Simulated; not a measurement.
**KCu4Se3: magnetic order and moments**

This session on KCu4Se3 sets out to make a base run at the listed cell, then find which magnetic order is lowest.

Method: DFT PBE, scalar-relativistic, plane waves, PAW for the base; runs at other levels say so in their headings and inputs.

### 1 The starting structure

It takes space group P4/mmm (No. 123, tetragonal). Conventional cell: a = 4.019 Å, b = 4.019 Å, c = 9.720 Å, α = 90.00°, β = 90.00°, γ = 90.00°. K (site symmetry 4/mmm) is surrounded by 8 Se at 3.44 Å and 8 Cu at 3.86 Å. Cu (site symmetry 2mm) has 4 Se at 2.42 to 2.55 Å as nearest neighbours. Se (site symmetry 4/mmm) has 8 Cu at 2.55 Å as nearest neighbours. Se (site symmetry 4mm) has 4 Cu at 2.42 Å and 4 K at 3.44 Å as nearest neighbours.

Coordinates:

```
CELL_PARAMETERS angstrom
4.01880 0.00000 0.00000
0.00000 4.01880 0.00000
0.00000 0.00000 9.72000
ATOMIC_POSITIONS crystal
K 0.50000 0.50000 0.50000
Cu 0.00000 0.50000 0.16146
Cu 0.50000 0.00000 0.16146
Cu 0.00000 0.50000 0.83854
Cu 0.50000 0.00000 0.83854
Se 0.50000 0.50000 0.00000
Se 0.00000 0.00000 0.30109
Se 0.00000 0.00000 0.69891
```

Source of the structure: the Crystallography Open Database. It is taken as it stands there.

### 2 Quick check of gap, pressure and forces

input.yaml reads:

```yaml
crystal:
  lattice:
    - [4.0188, 0.0, 0.0]
    - [0.0, 4.0188, 0.0]
    - [0.0, 0.0, 9.72]
  atoms:
    - { symbol: K, position: [0.5, 0.5, 0.5] }
    - { symbol: Cu, position: [0.0, 0.5, 0.16146], spin: 1.0 }
    - { symbol: Cu, position: [0.5, 0.0, 0.16146], spin: 1.0 }
    - { symbol: Cu, position: [0.0, 0.5, 0.83854], spin: 1.0 }
    - { symbol: Cu, position: [0.5, 0.0, 0.83854], spin: 1.0 }
    - { symbol: Se, position: [0.5, 0.5, 0.0] }
    - { symbol: Se, position: [0.0, 0.0, 0.30109] }
    - { symbol: Se, position: [0.0, 0.0, 0.69891] }
basis:
  ecutwfc: 420
kpoints:
  mp_grid: { grid: [4, 4, 2] }
hamiltonian:
  xc: pbe
scf:
  occupations: { method: gaussian, width: 0.1 }
output:
  forces: true
  stress: true
  eigenvalues: true
  populations: true
magnetization:
  spin_polarized: true
```

The run is started by

```sh
> dft run input.yaml --threads 2 --pin off --max-ram 5120MiB --backend cpu --events-out ev --progress --plain --runs-dir out
```

What it wrote, shortened:

```text
[...]
WARN: the starting moments were not kept: the SCF closed with an absolute magnetisation of 1.5e-5 μB, where they sum to 4 μB in size (4 sites). That is at most 0.1 of that sum. Measured as dr2_m measures the in/out step, that magnetisation stands 2.8e-11 eV from none, at or under the [...]
SCF converged after 20 iterations
Magnetization: 0.0000 μB (66.5000 up, 66.5000 down)
Absolute magnetization: 0.0000 μB (∫|ρ↑−ρ↓|, with the PAW one-centre terms)
Spin contamination: 0.0000 ħ² per cell (⟨S²⟩ above its minimum at these occupations)
[...]
Free energy (F): -44448.571618 eV
[...]
E sigma→0 (E₀):  -44448.564196 eV
Entropy (-TS):   -0.014845 eV (-1.856 meV/atom)
Fermi energy:    10.030262 eV
[...]
--- Forces (eV/Å), atoms counted from 1 ---
  atom   1  K      0.00000000    -0.00000000    -0.00000000
  atom   2  Cu     0.00000000     0.00000000    -0.00133209
  atom   3  Cu    -0.00000000     0.00000000    -0.00133209
  atom   4  Cu    -0.00000000     0.00000000     0.00133209
  atom   5  Cu     0.00000000     0.00000000     0.00133209
  atom   6  Se     0.00000000    -0.00000000    -0.00000000
  atom   7  Se     0.00000000     0.00000000     0.06511896
  atom   8  Se    -0.00000000     0.00000000    -0.06511896
[...]
--- Stress (GPa, compression-positive) ---
        0.960594       0.000000      -0.000000
        0.000000       0.960594      -0.000000
       -0.000000      -0.000000       1.507553
  P = ⅓ Tr σ = 1.1429 GPa (11.429 kbar)
--- Band table (eV; the first three rows and the last of 24) ---
[...]
--- Löwdin populations: 8 sites ---
  site symbol       q [e]    m [muB]
     0      K      8.2748    -0.0000
     1     Cu     18.4378     0.0000
     2     Cu     18.4378     0.0000
     3     Cu     18.4378     0.0000
     4     Cu     18.4378     0.0000
     5     Se     16.6873     0.0000
     6     Se     16.7887     0.0000
     7     Se     16.7887     0.0000
  spilling = 0.005334 (of n_electrons = 133.000000)
```

Wall time 23 s (2 threads of Arm Neoverse V1, shared host); peak memory 0.6 GiB.

Per atom:

```csv
atom,Löwdin electrons
K1,8.27
Cu2,18.44
Cu3,18.44
Cu4,18.44
Cu5,18.44
Se6,16.69
Se7,16.79
Se8,16.79
```

The Löwdin counts miss 0.71 of the 133 electrons, which the atomic orbitals do not span, so they are no charges.

From the probe: pressure 1.1 GPa, largest force 0.07 eV/Å, gap on this mesh none (metal). The gap decides the next run's mesh: 10×10×4 points.

### 3 The base run

input.yaml reads:

```yaml
crystal:
  lattice:
    - [4.0188, 0.0, 0.0]
    - [0.0, 4.0188, 0.0]
    - [0.0, 0.0, 9.72]
  atoms:
    - { symbol: K, position: [0.5, 0.5, 0.5] }
    - { symbol: Cu, position: [0.0, 0.5, 0.16146] }
    - { symbol: Cu, position: [0.5, 0.0, 0.16146] }
    - { symbol: Cu, position: [0.0, 0.5, 0.83854] }
    - { symbol: Cu, position: [0.5, 0.0, 0.83854] }
    - { symbol: Se, position: [0.5, 0.5, 0.0] }
    - { symbol: Se, position: [0.0, 0.0, 0.30109] }
    - { symbol: Se, position: [0.0, 0.0, 0.69891] }
basis:
  ecutwfc: 420
kpoints:
  mp_grid: { grid: [10, 10, 4] }
hamiltonian:
  xc: pbe
scf:
  occupations: { method: gaussian, width: 0.1 }
output:
  forces: true
  stress: true
  eigenvalues: true
  populations: true
  write_density: true
  write_potential: true
  elf: true
  volumetric_format: npy
```

The run is started by

```sh
> dft run input.yaml --threads 2 --pin off --max-ram 5120MiB --backend cpu --events-out ev --progress --plain --runs-dir out
```

What it wrote, shortened:

```text
Warning: RAYON_NUM_THREADS=2 ignored (pool sized by the plan → 2); use --threads N
[...]
Pseudopotentials: kind: paw
Pseudopotential: K, paw, valence charge 9, recommended cutoff 420 eV (normal), K.paw
Pseudopotential: Cu, paw, valence charge 19, recommended cutoff 420 eV (normal), Cu.paw
Pseudopotential: Se, paw, valence charge 16, recommended cutoff 420 eV (normal), Se.paw
Functional definition: PBE
[...]
Crystal: 8 atoms, lattice volume = 156.985 Å³
Basis set: ecut = 420 eV, 3057 PW (Γ), exchange–correlation on 54×54×144 points (8 copies of the dense FFT grid, shifted against one another)
Bands: 80, of which v1, the nominal top of the filled ones, is band 67 counted from 1 (66 counted from 0)
Symmetry: 16 space group operations
Space group: P4/mmm (ITA 123), of the structure as read, at distance tolerance 5.4e-5 Å
k-points: 63 of 400
[...]
  atom   1  K     -0.00000000    -0.00000000     0.00000000
  atom   2  Cu    -0.00000000     0.00000000     0.00274312
  atom   3  Cu    -0.00000000     0.00000000     0.00274312
  atom   4  Cu     0.00000000     0.00000000    -0.00274312
  atom   5  Cu     0.00000000     0.00000000    -0.00274312
  atom   6  Se     0.00000000     0.00000000     0.00000000
  atom   7  Se     0.00000000     0.00000000     0.09514712
  atom   8  Se    -0.00000000     0.00000000    -0.09514712
[...]
--- Stress (GPa, compression-positive) ---
        1.041465       0.000000      -0.000000
        0.000000       1.041465      -0.000000
       -0.000000      -0.000000       1.407482
  P = ⅓ Tr σ = 1.1635 GPa (11.635 kbar)
--- Band table (eV; the first three rows and the last of 63) ---
[...]
--- Löwdin populations: 8 sites ---
  site symbol       q [e]
     0      K      8.2785
     1     Cu     18.4406
     2     Cu     18.4406
     3     Cu     18.4406
     4     Cu     18.4406
     5     Se     16.6813
     6     Se     16.7829
     7     Se     16.7829
  spilling = 0.005353 (of n_electrons = 133.000000)
```

It took 34 s on 2 threads of Arm Neoverse V1, shared host; peak memory 0.81 GiB.

By site:

```csv
atom,Löwdin electrons
K1,8.28
Cu2,18.44
Cu3,18.44
Cu4,18.44
Cu5,18.44
Se6,16.68
Se7,16.78
Se8,16.78
```

The Löwdin counts miss 0.71 of the 133 electrons, which the atomic orbitals do not span, so they are no charges.

Density in a lattice plane of the grid's cell (edges 4.02 and 9.72 Å, at 0.500 of the third edge), which holds K and Cu and Se.

Ten even steps from ' ' (0.01 e/Å³) to '@' (52.79 e/Å³):
```
          ..        
                    
@@::              ::
--..              ..
                    
                    
                    
                    
                    
                    
                    
                    
                    
                    
                    
--..              ..
@@::              ::
                    
          ..        
        ::##::      
```
Columns run along the first of these edges and rows up along the second, over one cell in 10 and 20 even steps from the bottom left corner. Atoms in the plane (fractional): K at (0.50, 0.50), Cu at (0.00, 0.16), Cu at (0.00, 0.84), Se at (0.50, 0.00).

ELF in the same plane.

Values, 12 rows by 6 columns:
```
0.20 0.15 0.68 0.75 0.68 0.15
0.90 0.23 0.16 0.20 0.16 0.23
0.18 0.17 0.11 0.04 0.11 0.17
0.14 0.09 0.02 0.02 0.02 0.09
0.03 0.02 0.60 0.84 0.60 0.02
0.01 0.17 0.88 0.61 0.88 0.17
0.03 0.02 0.60 0.84 0.60 0.02
0.14 0.09 0.02 0.02 0.02 0.09
0.18 0.17 0.11 0.04 0.11 0.17
0.90 0.23 0.16 0.20 0.16 0.23
0.20 0.15 0.68 0.75 0.68 0.15
0.14 0.48 0.74 0.13 0.74 0.48
```
Columns run along the first of these edges and rows up along the second, over one cell in 6 and 12 even steps from the bottom left corner. Atoms in the plane (fractional): K at (0.50, 0.50), Cu at (0.00, 0.16), Cu at (0.00, 0.84), Se at (0.50, 0.00).

Both are smooth fields of the valence electrons: close to the nuclei they are not physical.

The highest ELF values outside the cores: 0.85 beside Se, off the lines to its neighbours, 0.8 Å from Se; 0.77 in the shell around Se, 0.8 Å from Se.

Result: -5556.0717 eV/atom at zero smearing, pressure 1.16 GPa, largest force 0.095 eV/Å and no gap on the mesh.

### 4 Start: large parallel starting moments

input.yaml reads:

```yaml
crystal:
  lattice:
    - [4.0188, 0.0, 0.0]
    - [0.0, 4.0188, 0.0]
    - [0.0, 0.0, 9.72]
  atoms:
    - { symbol: K, position: [0.5, 0.5, 0.5] }
    - { symbol: Cu, position: [0.0, 0.5, 0.16146], spin: 2.5 }
    - { symbol: Cu, position: [0.5, 0.0, 0.16146], spin: 2.5 }
    - { symbol: Cu, position: [0.0, 0.5, 0.83854], spin: 2.5 }
    - { symbol: Cu, position: [0.5, 0.0, 0.83854], spin: 2.5 }
    - { symbol: Se, position: [0.5, 0.5, 0.0] }
    - { symbol: Se, position: [0.0, 0.0, 0.30109] }
    - { symbol: Se, position: [0.0, 0.0, 0.69891] }
basis:
  ecutwfc: 420
kpoints:
  mp_grid: { grid: [10, 10, 4] }
hamiltonian:
  xc: pbe
scf:
  occupations: { method: gaussian, width: 0.1 }
  lower_state_search: "off"
output:
  forces: true
  stress: true
  eigenvalues: true
  populations: true
magnetization:
  spin_polarized: true
```

The run is started by

```sh
> dft run input.yaml --threads 2 --pin off --max-ram 5120MiB --backend cpu --events-out ev --progress --plain --runs-dir out
```

What it wrote, shortened:

```text
Warning: RAYON_NUM_THREADS=2 ignored (pool sized by the plan → 2); use --threads N
[...]
Pseudopotentials: kind: paw
Pseudopotential: K, paw, valence charge 9, recommended cutoff 420 eV (normal), K.paw
Pseudopotential: Cu, paw, valence charge 19, recommended cutoff 420 eV (normal), Cu.paw
Pseudopotential: Se, paw, valence charge 16, recommended cutoff 420 eV (normal), Se.paw
Functional definition: PBE
[...]
Crystal: 8 atoms, lattice volume = 156.985 Å³
Basis set: ecut = 420 eV, 3057 PW (Γ), exchange–correlation on 54×54×144 points (8 copies of the dense FFT grid, shifted against one another)
Bands: 86, of which v1, the nominal top of the filled ones, is band 67 counted from 1 (66 counted from 0)
Symmetry: 16 space group operations
Space group: P4/mmm (ITA 123), of the structure as read, at distance tolerance 5.4e-5 Å
Magnetic group: BNS 123.339 (UNI 999), of the structure as read, at distance tolerance 5.4e-5 Å
k-points: 63 of 400
[...]
Starting moments: Σ|m| = 10 μB on 4 of 8 sites
[...]
WARN: the starting moments were not kept: the SCF closed with an absolute magnetisation of 2.7e-6 μB, where they sum to 10 μB in size (4 sites). That is at most 0.1 of that sum. Measured as dr2_m measures the in/out step, that magnetisation stands 2.4e-12 eV from none, at or under the [...]
Fermi energy:    9.977452 eV
[...]
--- Forces (eV/Å), atoms counted from 1 ---
  atom   1  K      0.00000000    -0.00000000    -0.00000000
  atom   2  Cu    -0.00000000     0.00000000     0.00274453
  atom   3  Cu    -0.00000000     0.00000000     0.00274453
  atom   4  Cu     0.00000000     0.00000000    -0.00274453
  atom   5  Cu     0.00000000     0.00000000    -0.00274453
  atom   6  Se     0.00000000     0.00000000    -0.00000000
  atom   7  Se     0.00000000     0.00000000     0.09513891
  atom   8  Se    -0.00000000     0.00000000    -0.09513891
[...]
--- Stress (GPa, compression-positive) ---
        1.041442       0.000000      -0.000000
        0.000000       1.041442      -0.000000
       -0.000000      -0.000000       1.407456
  P = ⅓ Tr σ = 1.1634 GPa (11.634 kbar)
--- Band table (eV; the first three rows and the last of 126) ---
[...]
--- Löwdin populations: 8 sites ---
  site symbol       q [e]    m [muB]
     0      K      8.2785    -0.0000
     1     Cu     18.4406     0.0000
     2     Cu     18.4406     0.0000
     3     Cu     18.4406     0.0000
     4     Cu     18.4406     0.0000
     5     Se     16.6813     0.0000
     6     Se     16.7829     0.0000
     7     Se     16.7829     0.0000
  spilling = 0.005353 (of n_electrons = 133.000000)
```

Run time: 2.2 min. Hardware: 2 threads of Arm Neoverse V1, shared host; peak memory 1.2 GiB.

This run gives -5556.0717 eV/atom at zero smearing, pressure 1.16 GPa, largest force 0.095 eV/Å and no gap on the mesh. The moments have vanished. The log warns that the starting moments were lost.

[end of part 1 of 2]
